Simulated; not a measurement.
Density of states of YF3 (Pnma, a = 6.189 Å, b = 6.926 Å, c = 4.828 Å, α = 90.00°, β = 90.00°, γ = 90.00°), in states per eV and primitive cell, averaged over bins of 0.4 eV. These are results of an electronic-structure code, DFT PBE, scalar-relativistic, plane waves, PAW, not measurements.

Cutoff 420 eV; k points 4×4×6 on the computed 16-atom cell (Γ-centred); Gaussian smearing, width 0.02 eV; no spin polarisation.

The cell is relaxed at this level. The states (both spins) are summed by tetrahedra on a 6×6×9 mesh at the self-consistent density. Energies are bin centres; the table starts no lower than −8 eV and ends at 6 eV, or lower where the solved bands end.

The gap is 7.62 eV at this level, with the zero inside it.

| E − E_F (eV) | total | F 2p | Y 4d | Y 5s | F 2s |
| --- | --- | --- | --- | --- | --- |
| -7.05 | 6.32 | 5.24 | 0.80 | 0.20 | 0.02 |
| -6.65 | 18.86 | 15.83 | 2.42 | 0.32 | 0.08 |
| -6.25 | 17.00 | 14.72 | 1.79 | 0.19 | 0.07 |
| -5.85 | 21.84 | 19.64 | 1.58 | 0.22 | 0.07 |
| -5.45 | 26.79 | 24.73 | 1.40 | 0.20 | 0.07 |
| -5.05 | 26.79 | 25.37 | 0.92 | 0.08 | 0.05 |
| -4.65 | 26.22 | 25.45 | 0.43 | 0.04 | 0.05 |
| -4.25 | 24.96 | 24.52 | 0.24 | 0.02 | 0.03 |
| -3.85 | 11.21 | 11.10 | 0.06 | 0.00 | 0.01 |
| -3.45 | 0.00 | 0.00 | 0.00 | 0.00 | 0.00 |
| -3.05 | 0.00 | 0.00 | 0.00 | 0.00 | 0.00 |
| -2.65 | 0.00 | 0.00 | 0.00 | 0.00 | 0.00 |
| -2.25 | 0.00 | 0.00 | 0.00 | 0.00 | 0.00 |
| -1.85 | 0.00 | 0.00 | 0.00 | 0.00 | 0.00 |
| -1.45 | 0.00 | 0.00 | 0.00 | 0.00 | 0.00 |
| -1.05 | 0.00 | 0.00 | 0.00 | 0.00 | 0.00 |
| -0.65 | 0.00 | 0.00 | 0.00 | 0.00 | 0.00 |
| -0.25 | 0.00 | 0.00 | 0.00 | 0.00 | 0.00 |
| 0.15 | 0.00 | 0.00 | 0.00 | 0.00 | 0.00 |
| 0.55 | 0.00 | 0.00 | 0.00 | 0.00 | 0.00 |
| 0.95 | 0.00 | 0.00 | 0.00 | 0.00 | 0.00 |
| 1.35 | 0.00 | 0.00 | 0.00 | 0.00 | 0.00 |
| 1.75 | 0.00 | 0.00 | 0.00 | 0.00 | 0.00 |
| 2.15 | 0.00 | 0.00 | 0.00 | 0.00 | 0.00 |
| 2.55 | 0.00 | 0.00 | 0.00 | 0.00 | 0.00 |
| 2.95 | 0.00 | 0.00 | 0.00 | 0.00 | 0.00 |
| 3.35 | 0.00 | 0.00 | 0.00 | 0.00 | 0.00 |
| 3.75 | 1.08 | 0.04 | 0.90 | 0.09 | 0.03 |
| 4.15 | 18.29 | 1.23 | 15.85 | 0.48 | 0.31 |
| 4.55 | 13.43 | 0.67 | 11.41 | 0.24 | 0.71 |
| 4.95 | 12.49 | 0.84 | 10.15 | 0.37 | 0.69 |
| 5.35 | 14.53 | 1.21 | 11.80 | 0.51 | 0.60 |
| 5.75 | 14.25 | 1.67 | 11.54 | 0.41 | 0.29 |

The columns after the total are the main Löwdin projections on the occupied valence shells of the potentials; 2 others are left out. The rest of the total lies in those, in shells that are empty in the free atom, which aren't projected, and between the atoms.

Cost: 1 run of about 4.6 core-minutes, on Arm Neoverse V1 (shared hosts).